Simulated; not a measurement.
**SnAs: relativity, spin-orbit coupling and the nucleus**

What happens to SnAs at a fixed cell under these changes: no relativity; spin-orbit coupling on?

The COD entry's cell or inner coordinates are ideal or old and differ from later refinements, so a difference from it is no clean test against experiment.

Method: DFT, at the level named in each step.

### Step 1. The system as given

Symmetry: Fm-3m, No. 225, cubic system. Conventional cell: a = 5.681 Å, b = 5.681 Å, c = 5.681 Å, α = 90.00°, β = 90.00°, γ = 90.00°. Around Sn (site symmetry m-3m) lie 6 As at 2.84 Å. Around As (site symmetry m-3m) lie 6 Sn at 2.84 Å.

Coordinates:

```cif
data_structure
_symmetry_space_group_name_H-M 'Fm-3m'
_symmetry_Int_Tables_number 225
_cell_length_a 5.6810
_cell_length_b 5.6810
_cell_length_c 5.6810
_cell_angle_alpha 90.000
_cell_angle_beta 90.000
_cell_angle_gamma 90.000
_cell_volume 183.35
loop_
_atom_site_label
_atom_site_type_symbol
_atom_site_symmetry_multiplicity
_atom_site_Wyckoff_symbol
_atom_site_fract_x
_atom_site_fract_y
_atom_site_fract_z
_atom_site_occupancy
Sn1 Sn 4 a 0.00000 0.00000 0.00000 1
As1 As 4 b 0.50000 0.00000 0.00000 1
```

The file gives the conventional cell by its symmetry; the runs use the cell typed in the input.

The cell comes from a crystallographic database entry that wasn't checked; take it as a given geometry, which may be far from equilibrium.

Atoms are numbered in the order of the input: Sn1, As2.

### Step 2. No relativity, LAPW

The input, input.yaml:

```yaml
crystal:
  lattice:
    - [0.0, 2.8405, 2.8405]
    - [2.8405, 0.0, 2.8405]
    - [2.8405, 2.8405, 0.0]
  atoms:
    - { symbol: Sn, position: [0.0, 0.0, 0.0] }
    - { symbol: As, position: [0.5, 0.5, 0.5] }
kpoints:
  mp_grid: { grid: [11, 11, 11] }
  band_path:
    path:
      - [0.0, 0.0, 0.0]
      - [0.5, 0.0, 0.5]
      - [0.625, 0.25, 0.625]
      - [0.375, 0.375, 0.75]
      - [0.0, 0.0, 0.0]
      - [0.5, 0.5, 0.5]
      - [0.5, 0.25, 0.75]
      - [0.5, 0.0, 0.5]
    npoints: 5
scf:
  occupations: { method: fermi_dirac, width: 0.05 }
hamiltonian:
  xc: pbe
  pseudopotentials:
    kind: all_electron
    lapw: { basis_error: 0.0005 }
    relativity: none
output:
  forces: true
  stress: true
  eigenvalues: true
```

### Step 3. Spin-orbit coupling on, LAPW

input.yaml, as its differences from that of step 2:

```diff
@@ -25,6 +25,3 @@
   xc: pbe
-  pseudopotentials:
-    kind: all_electron
-    lapw: { basis_error: 0.0005 }
-    relativity: none
+  pseudopotentials: { kind: all_electron, lapw: { basis_error: 0.0005 } }
 output:
@@ -33 +30,4 @@
   eigenvalues: true
+magnetization:
+  noncollinear: true
+  spin_orbit: true
```

### Step 4. Spin-orbit coupling on, PAW

input.yaml, as its differences from that of step 3:

```diff
@@ -25,3 +25,3 @@
   xc: pbe
-  pseudopotentials: { kind: all_electron, lapw: { basis_error: 0.0005 } }
+  pseudopotentials: { kind: paw_fr }
 output:
@@ -30,2 +30,3 @@
   eigenvalues: true
+  efg: { contact_densities: true }
 magnetization:
```

(Steps that only read results are left out.)

What does the calculation give? Wanted: pressure, no relativity, LAPW; pressure, spin-orbit coupling on, LAPW.

**Answer**, as computed:

| quantity | value |
| --- | --- |
| pressure, no relativity, LAPW | 5.13 GPa |
| pressure, spin-orbit coupling on, LAPW | 4.74 GPa |

**Reading.** Going from no relativity to the run with spin-orbit coupling (scalar and spin-orbit effects together) moves the pressure by -0.39 GPa; the heaviest element has Z = 50. With spin-orbit coupling: in pressure, PAW differs from LAPW by less than 0.01 GPa.

Run times: 3 timed runs behind this (inputs of 2 atoms) needed 17 s to 2.3 min of wall time each, on one thread (processor not recorded). The program was a development build.
